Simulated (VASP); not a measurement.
# k-point mesh for one kind of calculation, how far the need varies

VASP 6.6.1, self-consistent run. Wanted: energy within 10 meV/atom; forces within 0.05 eV/Å.

Each entry is the loosest tested value from which on all tighter ones lie within half of the tolerance of the tightest run of that material's series.

| Material | Functional | Energy: mesh (spacing, 1/Å) | Forces: mesh (spacing, 1/Å) |
|---|---|---|---|
| Zn (P-3m1) | PBE | 19 × 19 × 9 (0.14) | 7 × 7 × 3 (0.43) |
| Sn (Imma) | LAK | 8 × 8 × 8 (0.21) | 5 × 5 × 5 (0.34) |
| BaTe (P4mm) | LDA | 7 × 7 × 7 (0.21) | 4 × 4 × 4 (0.37) |
| Bi (R-3m) | LDA | 7 × 7 × 7 (0.24) | 7 × 7 × 7 (0.24) |
| CsBr (P4mm) | TPSS | 3 × 3 × 3 (0.49) | ≤ 2 × 2 × 2 (≥ 0.73) |
| B (Cm) | r2SCAN | 3 × 3 × 3 (0.52) | 4 × 4 × 4 (0.39) |
| LiCl (I4mm) | PBEsol | 4 × 4 × 4 (0.53) | ≤ 3 × 3 × 3 (≥ 0.71) |
| NaH (I4mm) | rSCAN | 4 × 4 × 4 (0.55) | ≤ 3 × 3 × 3 (≥ 0.74) |

A ≤ means that even the loosest run tried was enough; a > means that the value before the tightest run was still off, so the need isn't settled.

The spacing is the largest over the three reciprocal axes, with the factor 2π.

Run times: 8 timed runs behind this (inputs of 2 to 12 atoms) took 14 to 48 min of wall time each (median 33 min), on 1 to 8 MPI ranks of various AMD EPYC and Intel Xeon processors. The hosts were shared, so the times are rough.
